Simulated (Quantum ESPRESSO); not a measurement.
# YTl (Pm-3m) in Quantum ESPRESSO: reference runs

How does YTl come out in PBE? The cell is run as given and disturbed.

All numbers are computed with Quantum ESPRESSO 7.5; they aren't measurements. Logs are shortened: lines on timing, memory, paths and dates and some standing lists are left out, and cuts for length are marked.

### 1 The crystal as given

It takes space group Pm-3m (No. 221, cubic). The conventional cell has a = 3.751 Å, b = 3.751 Å, c = 3.751 Å, α = 90.00°, β = 90.00°, γ = 90.00°. Tl (site symmetry m-3m) has 8 Y at 3.25 Å as nearest neighbours. Y (site symmetry m-3m) has 8 Tl at 3.25 Å as nearest neighbours.

### 2 Single point, PBE

Contents of pw.in:

```
&CONTROL
  calculation = 'scf'
  prefix = 'pwscf'
  outdir = './tmp'
  pseudo_dir = './pseudo'
  tprnfor = .true.
  tstress = .true.
  disk_io = 'low'
/
&SYSTEM
  ibrav = 0
  nat = 2
  ntyp = 2
  ecutwfc = 55
  ecutrho = 440
  nbnd = 19
  occupations = 'smearing'
  smearing = 'fd'
  degauss = 0.00367493
/
&ELECTRONS
  conv_thr = 4d-10
  electron_maxstep = 120
  mixing_beta = 0.5
/
ATOMIC_SPECIES
Tl   204.3800 Tl_pbe_v1.2.uspp.F.UPF
Y     88.9058 Y_pbe_v1.uspp.F.UPF
CELL_PARAMETERS angstrom
   3.7510000000    0.0000000000    0.0000000000
   0.0000000000    3.7510000000    0.0000000000
   0.0000000000    0.0000000000    3.7510000000
ATOMIC_POSITIONS crystal
Tl     0.0000000000    0.0000000000    0.0000000000
Y      0.5000000000    0.5000000000    0.5000000000
K_POINTS automatic
7 7 7 0 0 0
```

Contents of pp_density.in:

```
&INPUTPP
  prefix = 'pwscf'
  outdir = './tmp'
  filplot = 'density.dat'
  plot_num = 0
/
&PLOT
  nfile = 1
  filepp(1) = 'density.dat'
  iflag = 3
  output_format = 6
  fileout = 'density.cube'
/
```

Contents of pp_potential.in:

```
&INPUTPP
  prefix = 'pwscf'
  outdir = './tmp'
  filplot = 'potential.dat'
  plot_num = 11
/
&PLOT
  nfile = 1
  filepp(1) = 'potential.dat'
  iflag = 3
  output_format = 6
  fileout = 'potential.cube'
/
```

Potentials or basis: SSSP 1.3 efficiency PBE.

On the command line:

```sh
OMP_NUM_THREADS=1 pw.x -in pw.in > pw.out
OMP_NUM_THREADS=1 pp.x -in pp_density.in > pp_density.out
OMP_NUM_THREADS=1 pp.x -in pp_potential.in > pp_potential.out
```

pw.out:

```text
This program is part of the open-source Quantum ESPRESSO suite
     for quantum simulation of materials; please cite
         "P. Giannozzi et al., J. Phys.:Condens. Matter 21 395502 (2009);
         "P. Giannozzi et al., J. Phys.:Condens. Matter 29 465901 (2017);
         "P. Giannozzi et al., J. Chem. Phys. 152 154105 (2020);
     in publications or presentations arising from this work. More details at

     Message from routine setup:
     using ibrav=0 with symmetry is DISCOURAGED, use correct ibrav instead

     G-vector sticks info
     --------------------
     sticks:   dense  smooth     PW     G-vecs:    dense   smooth      PW
     Sum        1757     877    261                55467    19549    3119

     Using Slab Decomposition

     bravais-lattice index     =            0
     lattice parameter (alat)  =       7.0884  a.u.
     unit-cell volume          =     356.1540 (a.u.)^3
     number of atoms/cell      =            2
     number of atomic types    =            2
     number of electrons       =        24.00
     number of Kohn-Sham states=           19
     kinetic-energy cutoff     =      55.0000  Ry
     charge density cutoff     =     440.0000  Ry
     scf convergence threshold =      4.0E-10
     mixing beta               =       0.5000
     number of iterations used =            8  plain     mixing
     Exchange-correlation= SLA  PW   PBE  PBE
                           (   1   4   3   4   0   0   0)

     celldm(1)=   7.088363  celldm(2)=   0.000000  celldm(3)=   0.000000
     celldm(4)=   0.000000  celldm(5)=   0.000000  celldm(6)=   0.000000

     crystal axes: (cart. coord. in units of alat)
               a(1) = (   1.000000   0.000000   0.000000 )
               a(2) = (   0.000000   1.000000   0.000000 )
               a(3) = (   0.000000   0.000000   1.000000 )

     reciprocal axes: (cart. coord. in units 2 pi/alat)
               b(1) = (  1.000000  0.000000  0.000000 )
               b(2) = (  0.000000  1.000000  0.000000 )
               b(3) = (  0.000000  0.000000  1.000000 )

     PseudoPot. # 1 for Tl read from file:
     Tl_pbe_v1.2.uspp.F.UPF
     Pseudo is Ultrasoft + core correction, Zval = 13.0
     Generated by new atomic code, or converted to UPF format
     Using radial grid of  899 points,  6 beta functions with:
                l(1) =   0
                l(2) =   0
                l(3) =   1
                l(4) =   1
                l(5) =   2
                l(6) =   2
     Q(r) pseudized with  6 coefficients,  rinner =    1.100   1.100   1.100
                                                       1.100   1.100

     PseudoPot. # 2 for Y  read from file:
     Y_pbe_v1.uspp.F.UPF
     Pseudo is Ultrasoft + core correction, Zval = 11.0
     Generated by new atomic code, or converted to UPF format
     Using radial grid of  885 points,  6 beta functions with:
                l(1) =   0
                l(2) =   0
                l(3) =   1
                l(4) =   1
                l(5) =   2
                l(6) =   2
     Q(r) pseudized with  6 coefficients,  rinner =    1.200   1.200   1.200
                                                       1.200   1.200

     atomic species   valence    mass     pseudopotential
     Tl               13.00   204.38000     Tl( 1.00)
     Y                11.00    88.90580     Y ( 1.00)

     48 Sym. Ops., with inversion, found

   Cartesian axes

     site n.     atom                  positions (alat units)
         1        Tl     tau(   1) = (   0.0000000   0.0000000   0.0000000  )
         2        Y      tau(   2) = (   0.5000000   0.5000000   0.5000000  )

     number of k points=    20  Fermi-Dirac smearing, width (Ry)=  0.0037
                       cart. coord. in units 2pi/alat
        k(    1) = (   0.0000000   0.0000000   0.0000000), wk =   0.0058309
        k(    2) = (   0.0000000   0.0000000   0.1428571), wk =   0.0349854
        k(    3) = (   0.0000000   0.0000000   0.2857143), wk =   0.0349854
        k(    4) = (   0.0000000   0.0000000   0.4285714), wk =   0.0349854
        k(    5) = (   0.0000000   0.1428571   0.1428571), wk =   0.0699708
        k(    6) = (   0.0000000   0.1428571   0.2857143), wk =   0.1399417
[... 12 lines left out ...]
        k(   19) = (   0.2857143   0.4285714   0.4285714), wk =   0.1399417
        k(   20) = (   0.4285714   0.4285714   0.4285714), wk =   0.0466472

     Dense  grid:    55467 G-vectors     FFT dimensions: (  48,  48,  48)

     Smooth grid:    19549 G-vectors     FFT dimensions: (  36,  36,  36)

     Check: negative core charge=   -0.000002

     Initial potential from superposition of free atoms

     starting charge      23.9907, renormalised to      24.0000

     negative rho (up, down):  9.429E-02 0.000E+00
     Starting wfcs are   22 randomized atomic wfcs

     Self-consistent Calculation

     iteration #  1     ecut=    55.00 Ry     beta= 0.50
     Davidson diagonalization with overlap
     ethr =  1.00E-02,  avg # of iterations =  2.6

     Threshold (ethr) on eigenvalues was too large:
     Diagonalizing with lowered threshold

     Davidson diagonalization with overlap
     ethr =  1.13E-04,  avg # of iterations =  4.8

     negative rho (up, down):  9.500E-02 0.000E+00

     total energy              =    -232.51219608 Ry
     estimated scf accuracy    <       0.03235870 Ry

     iteration #  2     ecut=    55.00 Ry     beta= 0.50
     Davidson diagonalization with overlap
     ethr =  1.35E-04,  avg # of iterations =  2.0

     negative rho (up, down):  9.588E-02 0.000E+00

     total energy              =    -232.51828098 Ry
     estimated scf accuracy    <       0.00303984 Ry

     iteration #  3     ecut=    55.00 Ry     beta= 0.50
     Davidson diagonalization with overlap
     ethr =  1.27E-05,  avg # of iterations =  3.5

     negative rho (up, down):  9.651E-02 0.000E+00

     total energy              =    -232.51889440 Ry
     estimated scf accuracy    <       0.00039025 Ry

     iteration #  4     ecut=    55.00 Ry     beta= 0.50
     Davidson diagonalization with overlap
     ethr =  1.63E-06,  avg # of iterations =  2.4

     negative rho (up, down):  9.707E-02 0.000E+00

     total energy              =    -232.51894421 Ry
     estimated scf accuracy    <       0.00008106 Ry

     iteration #  5     ecut=    55.00 Ry     beta= 0.50
     Davidson diagonalization with overlap
     ethr =  3.38E-07,  avg # of iterations =  2.0

     negative rho (up, down):  9.704E-02 0.000E+00

     total energy              =    -232.51895151 Ry
     estimated scf accuracy    <       0.00000299 Ry

     iteration #  6     ecut=    55.00 Ry     beta= 0.50
     Davidson diagonalization with overlap
     ethr =  1.24E-08,  avg # of iterations =  3.0
[... 15 lines left out ...]
     iteration #  8     ecut=    55.00 Ry     beta= 0.50
     Davidson diagonalization with overlap
     ethr =  7.36E-10,  avg # of iterations =  2.0

     negative rho (up, down):  9.700E-02 0.000E+00

     total energy              =    -232.51895252 Ry
     estimated scf accuracy    <       0.00000001 Ry

     iteration #  9     ecut=    55.00 Ry     beta= 0.50
     Davidson diagonalization with overlap
     ethr =  5.79E-11,  avg # of iterations =  3.0

     negative rho (up, down):  9.700E-02 0.000E+00

     total energy              =    -232.51895253 Ry
     estimated scf accuracy    <          5.5E-09 Ry

     iteration # 10     ecut=    55.00 Ry     beta= 0.50
     Davidson diagonalization with overlap
     ethr =  2.29E-11,  avg # of iterations =  2.0

     negative rho (up, down):  9.700E-02 0.000E+00

     total energy              =    -232.51895253 Ry
     estimated scf accuracy    <          5.2E-10 Ry

     iteration # 11     ecut=    55.00 Ry     beta= 0.50
     Davidson diagonalization with overlap
     ethr =  2.15E-12,  avg # of iterations =  3.1

     negative rho (up, down):  9.700E-02 0.000E+00

     End of self-consistent calculation

          k = 0.0000 0.0000 0.0000 (  2469 PWs)   bands (ev):

   -30.6128 -10.5377 -10.5377 -10.5377   0.6723   0.6723   0.9157   0.9157
     0.9157   3.3947  12.3018  12.3018  15.5244  15.5244  15.5244  15.9591
    15.9591  15.9591  18.0425

          k = 0.0000 0.0000 0.1429 (  2469 PWs)   bands (ev):

   -30.6103 -10.5813 -10.5349 -10.5349   0.6804   0.7254   0.9051   0.9051
     0.9195   3.6508  11.9019  12.3250  14.4868  14.4868  14.7293  15.9376
    17.2252  17.2252  19.3467

          k = 0.0000 0.0000 0.2857 (  2449 PWs)   bands (ev):

   -30.6047 -10.6775 -10.5286 -10.5286   0.6986   0.8427   0.8818   0.8818
     0.9285   4.3759  10.2622  12.3800  13.5867  13.5867  15.1910  15.8892
    18.8695  18.8695  20.3391

          k = 0.0000 0.0000 0.4286 (  2440 PWs)   bands (ev):

   -30.6003 -10.7530 -10.5235 -10.5235   0.7134   0.8633   0.8633   0.9349
     0.9356   5.3163   8.6009  12.4272  13.1074  13.1074  15.8505  16.5641
    19.8493  20.0776  20.7063

          k = 0.0000 0.1429 0.1429 (  2458 PWs)   bands (ev):

   -30.6079 -10.5818 -10.5732 -10.5318   0.7087   0.7570   0.8882   0.8955
     0.9174   3.8939  11.9868  12.0127  13.3893  14.2390  15.6790  15.7739
    16.4424  17.9332  20.7281

          k = 0.0000 0.1429 0.2857 (  2453 PWs)   bands (ev):

   -30.6024 -10.6718 -10.5686 -10.5248   0.7313   0.8524   0.8672   0.8722
     0.9143   4.5723  10.4223  12.2208  13.1695  13.7040  15.5816  15.6722
    17.4156  19.1843  20.8314

          k = 0.0000 0.1429 0.4286 (  2462 PWs)   bands (ev):

   -30.5980 -10.7454 -10.5620 -10.5192   0.7444   0.8255   0.8534   0.9121
     0.9582   5.4169   8.8975  12.4902  12.8344  13.3372  15.6007  16.6235
    18.3466  20.1258  20.4846

          k = 0.0000 0.2857 0.2857 (  2452 PWs)   bands (ev):

   -30.5970 -10.6646 -10.6515 -10.5162   0.7722   0.7910   0.8500   0.8837
     0.9522   5.0982  10.5373  11.4500  13.1795  13.9131  15.1798  16.2677
    16.5827  19.5446  19.9859
[... 43 lines left out ...]
          k = 0.1429 0.4286 0.4286 (  2450 PWs)   bands (ev):

   -30.5862 -10.7118 -10.7098 -10.5407   0.7009   0.8066   0.8116   0.8662
     1.1161   6.1490  10.5628  10.8075  12.9870  14.4429  15.0643  15.3812
    17.0442  18.3919  19.5731

          k = 0.2857 0.2857 0.2857 (  2458 PWs)   bands (ev):

   -30.5894 -10.6472 -10.6409 -10.6409   0.7779   0.8216   0.8216   0.9579
     0.9579   5.6928  11.1732  11.1732  12.1927  14.1839  14.1839  15.7216
    18.4103  18.4103  19.8057

          k = 0.2857 0.2857 0.4286 (  2450 PWs)   bands (ev):

   -30.5852 -10.7117 -10.6350 -10.6342   0.7430   0.8063   0.8144   0.9609
     1.0586   6.2174  10.2038  10.9844  13.0870  14.0616  14.5504  15.3342
    17.4903  19.5759  19.6300

          k = 0.2857 0.4286 0.4286 (  2438 PWs)   bands (ev):

   -30.5809 -10.7029 -10.7021 -10.6275   0.7367   0.7922   0.7941   1.0079
     1.1187   6.6906  10.3512  10.3794  12.4850  14.0756  15.4306  15.4787
    17.4702  18.6195  20.0925

          k = 0.4286 0.4286 0.4286 (  2446 PWs)   bands (ev):

   -30.5767 -10.6959 -10.6959 -10.6957   0.7630   0.7810   0.7810   1.1208
     1.1208   7.4385  10.0805  10.0805  10.8592  15.7857  15.7868  15.7868
    17.9871  17.9871  19.8180

     the Fermi energy is    12.4426 ev

!    total energy              =    -232.51895253 Ry
     estimated scf accuracy    <          9.3E-11 Ry
     smearing contrib. (-TS)   =      -0.00098955 Ry
     internal energy E=F+TS    =    -232.51796298 Ry

     The total energy is F=E-TS. E is the sum of the following terms:
     one-electron contribution =     -31.24828470 Ry
     hartree contribution      =      31.31395863 Ry
     xc contribution           =     -84.14738979 Ry
     ewald contribution        =    -148.43624712 Ry

     convergence has been achieved in  11 iterations

     negative rho (up, down):  9.700E-02 0.000E+00

     Forces acting on atoms (cartesian axes, Ry/au):

     atom    1 type  1   force =     0.00000000    0.00000000    0.00000000
     atom    2 type  2   force =     0.00000000    0.00000000    0.00000000

     Total force =     0.000000     Total SCF correction =     0.000000

     Computing stress (Cartesian axis) and pressure

     negative rho (up, down):  9.700E-02 0.000E+00
          total   stress  (Ry/bohr**3)                   (kbar)     P=       21.79
   0.00014810   0.00000000   0.00000000           21.79        0.00        0.00
   0.00000000   0.00014810   0.00000000            0.00       21.79        0.00
   0.00000000   0.00000000   0.00014810            0.00        0.00       21.79

=------------------------------------------------------------------------------=
   JOB DONE.
=------------------------------------------------------------------------------=
```

Run time: 32 s. Hardware: 1 thread of Arm Neoverse V1, shared host; peak memory 0.23 GiB.

What came out:

```yaml
Free_energy: -3163.5815 eV
Pressure: 2.2 GPa
Band_gap_on_the_k_mesh: none (metal or under the smearing width)
```

Spin-orbit coupling is left out, which matters for the levels of Tl.

[end of part 1 of 2]
